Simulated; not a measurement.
Ir: other elements on the same sites

Method: DFT PBEsol, scalar-relativistic, plane waves, PAW. (420 eV cutoff, 18×18×18 k-mesh, Gaussian smearing of 0.10 eV, no spin polarisation)

Starting point, cell and atoms relaxed:

```
Ir
1.0
     0.00000    1.91507    1.91507
     1.91507    0.00000    1.91507
     1.91507    1.91507    0.00000
Ir
1
Direct
  0.00000 0.00000 0.00000
```

Each substitution replaces an element on all its sites; cell and atoms are then relaxed within the symmetry of the start. The crystals needn't be the stable forms of their compositions. Lengths are those of the primitive cell. Mesh and smearing follow each crystal's size and gap, and all runs are without spin polarisation.

Energies of formation count from the elements' standard states in the same functional (gases as molecules, bromine and mercury as crystals, carbon as graphite, phosphorus as black phosphorus), at zero temperature and without zero-point motion.

Spin-orbit coupling is left out, which matters for the bands and energies of heavy elements.

| change | formula | V (Å³/atom) | a (Å) | b (Å) | c (Å) | gap (eV) | space group | ΔH_f (eV/atom) |
| --- | --- | --- | --- | --- | --- | --- | --- | --- |
| none | Ir | 14.05 | 2.708 | 2.708 | 2.708 | metal | Fm-3m (225) | 0.002 |
| Ir→Pb | Pb | 30.04 | 3.489 | 3.489 | 3.489 | metal | Fm-3m (225) | -0.006 |
| Ir→Ti | Ti | 16.68 | 2.868 | 2.868 | 2.868 | metal | Fm-3m (225) | 0.056 |
| Ir→Os | Os | 13.94 | 2.702 | 2.702 | 2.702 | metal | Fm-3m (225) | 0.142 |
| Ir→Ru | Ru | 13.38 | 2.665 | 2.665 | 2.665 | metal | Fm-3m (225) | 0.125 |
| Ir→Si | Si | 14.14 | 2.714 | 2.714 | 2.714 | metal | Fm-3m (225) | 0.402 |
| Ir→Zr | Zr | 22.23 | 3.156 | 3.156 | 3.156 | metal | Fm-3m (225) | 0.033 |

Run times: 14 of the runs behind this took 0.85 to 13 s of wall time each (median 3.9 s), on 1 to 4 threads of Arm Neoverse V1 or Arm Neoverse V2 (where recorded). Launch command of the longest: `dft run input.yaml --threads 1 --pin off --max-ram 2560MiB --backend cpu --events-out ev --progress --plain --runs-dir out`. Some hosts were shared, and the program was a development build.
